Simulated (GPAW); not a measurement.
Runs of GPAW 26.7.0 on ZrO2. It takes space group Fm-3m (No. 225, cubic). The conventional cell has a = 5.090 Å, b = 5.090 Å, c = 5.090 Å, α = 90.00°, β = 90.00°, γ = 90.00°. Around Zr (site symmetry m-3m) lie 8 O at 2.20 Å. O (site symmetry -43m) has 4 Zr at 2.20 Å as nearest neighbours. Measurements of this composition are mostly on another form, of space group No. 14.

| task | level | potentials or basis | cell | band path | band points | optimizer | fmax | max steps | gap on the mesh (eV) | pressure (GPa) |
| --- | --- | --- | --- | --- | --- | --- | --- | --- | --- | --- |
| band structure | PBEsol | PAW data sets generated in the run's folder for this functional, pw | as given | GXWKGLUWLK,UX | 80 | - | - | - | 3.33 | (b) |
| relaxation of cell and atoms | revPBE | the program's PAW data sets (release 1.2.1) made for this functional, pw | relaxed | - | - | FIRE | 0.01 eV/Å | 100 | 3.37 | -0.1 |
| relaxation of cell and atoms | LDA | the program's PAW data sets (release 1.2.1) made for this functional, pw | relaxed to 20 GPa | - | - | BFGS | 0.02 eV/Å | 60 | (c) | 19.7 |
| band structure | LDA | the program's PAW data sets (release 1.2.1) made for this functional, pw | as given | GXWKGLUWLK,UX | 100 | - | - | - | 3.30 | -12.1 |
| band structure | RPBE | the program's PAW data sets (release 1.2.1) made for this functional, pw | as given | GXWKGLUWLK,UX | 100 | - | - | - | (a) | 6.9 |

Alike in all rows: no spin polarisation; k mesh 9 × 9 × 9; cutoff (eV) 800; smearing fermi-dirac 0.05 eV.

Task: Estimate the missing entries.

Result: (a) 3.45; (b) -5.6; (c) 3.59.

Caveats: the real-space grid changes only in steps as the cell moves (some runs); an odd mesh through Γ misses points on the zone boundary, where band edges often lie (some runs).

A k mesh can miss the band edges, and the runs leave out spin-orbit coupling on Zr.

Runs at the PBE level aren't shown here.

Wall-clock times with 3 atoms in the input: PBEsol band structure, 59 s; LDA band structure, 64 s; RPBE band structure, 65 s; LDA cell relaxation, 84 s; revPBE cell relaxation, 3.7 min. They ran on one thread of Arm Neoverse V2. The times give a sense of scale, and aren't a controlled comparison. The hosts were shared, so the times are rough.
